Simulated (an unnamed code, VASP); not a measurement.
## TiSe2 in VASP and in the unnamed code

```
Se Ti
1.0
     3.53600    0.00000    0.00000
    -1.76800    3.06227    0.00000
     0.00000    0.00000    6.00400
Se Ti
2 1
Direct
  0.66667 0.33333 0.74480
  0.33333 0.66667 0.25520
  0.00000 0.00000 0.00000
```

Alike in both runs: functional PBEsol; k mesh 9 × 9 × 5; occupations gaussian, width 0.02 eV; no spin polarisation.

```csv
,VASP,unnamed code
version,VASP 6.6.1,unnamed code
potentials or method,"VASP PAW PBE potentials, release 64 (Se, Ti_sv)",unnamed-code PAW
plane-wave cutoff (eV),520,420
valence electrons in the cell,24,44
task,electron localisation function,single point
```

|  | VASP | unnamed code | unnamed code less VASP |
| --- | --- | --- | --- |
| gap on the k mesh at the Fermi level (eV) | none | none | - |
| pressure (GPa) | -2.2 | -2.3 | -0.15 |
| largest component of the traceless stress (GPa) | 0.94 | 0.92 | -0.019 |
| rms of the force components (eV/Å) | 0.034 | 0.045 | +0.0111 |

Atom by atom the forces differ by 0.011 eV/Å (rms over components). A gap of «none» marks a metal or a gap that the smearing closes. The two sets of potentials don't hold the same shells in valence.

Caveats: this functional lacks dispersion, which binds the layers, so the pressure and a relaxed spacing across them are unreliable; the PAW data sets were made with another functional, which shifts forces and pressure a little (VASP); the PAW data sets come from PBE, with cores solved anew for the run's functional, which leaves a small shift of forces and pressure (unnamed code).

Run times:

|  | VASP | unnamed code |
| --- | --- | --- |
| wall time | not given | 2.5 s |
| run on | 1 core | 2 threads |
| processor | Intel Xeon 6975P-C (Granite Rapids) | Arm Neoverse V1 |
| launch command | `mpirun -np 1 vasp_std > vasp.out` | `dft run input.yaml --threads 2 --pin off --max-ram 5632MiB --backend cpu --events-out ev --progress --plain --runs-dir out` |

Each run was timed once on a host shared with other jobs, which can slow it. A time includes anything else that the run computed. The unnamed code was a development build.
